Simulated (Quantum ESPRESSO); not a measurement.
Crystal: BP.

```xyz
4
Lattice="3.1883 0.0000 0.0000 -1.5942 2.7612 0.0000 0.0000 0.0000 5.2901" Properties=species:S:1:pos:R:3 pbc="T T T"
P     0.0000    1.8408    1.9816
P     1.5942    0.9204    4.6267
B     0.0000    1.8408    0.0022
B     1.5942    0.9204    2.6472
```

Measurements of this composition are mostly on another form, of space group No. 216.

Base run:

| Quantity | Value |
| --- | --- |
| Program | Quantum ESPRESSO 7.5 |
| Functional | LDA |
| Potentials or basis | GBRV 1.5 LDA |
| Cutoff | 612 eV |
| Density cutoff | 4898 eV |
| k mesh | 10 × 10 × 5 |
| Occupations | fermi-dirac, width 0.05 eV |
| Spin | no spin polarisation |

Its results: band gap on the k mesh 1.05 eV, indirect (least direct gap 2.72 eV); pressure -4.4 GPa; largest force 0.003 eV/Å.

Q: The run is repeated on the same cell with these changes: functional from LDA to PBEsol; potentials or basis from GBRV 1.5 LDA to GBRV 1.5 PBEsol. What comes out?

A: Band gap on the k mesh 1.01 eV, indirect (least direct gap 2.69 eV); pressure -1.4 GPa; largest force 0.005 eV/Å.

Caveats: some levels on the path didn't converge; the mesh misses the band edges, which the band path finds closer together.

Wall times with 4 atoms in the input: LDA band structure, 37 s; PBEsol band structure, 40 s. They ran on 2 MPI ranks of Intel Xeon Platinum 8375C (Ice Lake). This isn't a like-for-like benchmark. The hosts were shared, so the times are rough.
